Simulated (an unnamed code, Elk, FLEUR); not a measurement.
## NbRh: programs and potentials compared

```
Rh Nb
1.0
     2.84200    0.00000    0.00000
     0.00000    2.84200    0.00000
     0.00000    0.00000    3.80900
Rh Nb
1 1
Cartesian
  1.4210 1.4210 1.9045
  0.0000 0.0000 0.0000
```

Alike in all runs: task band structure; functional LDA; k mesh 9 × 9 × 7; occupations fermi-dirac, width 0.05 eV; no spin polarisation; no spin-orbit coupling. LDA stands for any of its common fits.

| program and potentials | plane-wave cutoff (eV) | notes | band gap (eV) |
| --- | --- | --- | --- |
| Elk, all-electron APW+lo | - | - | no gap |
| unnamed code, all-electron LAPW, scalar-relativistic | - | - | no gap |
| FLEUR, all-electron, FLAPW | - | - | no gap |

None finds a gap.

Differences between rows come from potentials, basis sets and numerical settings, since the functional is the same but for its coding. Runs on potential files found faulty are left out.

Cost: 3 timed runs behind this (inputs of 2 atoms) took 19 to 44 s of wall time each, on 1 to 2 threads of Arm Neoverse V2 or Intel Xeon Platinum 8488C (Sapphire Rapids). The hosts were shared, so the times are rough. The unnamed code was a development build.
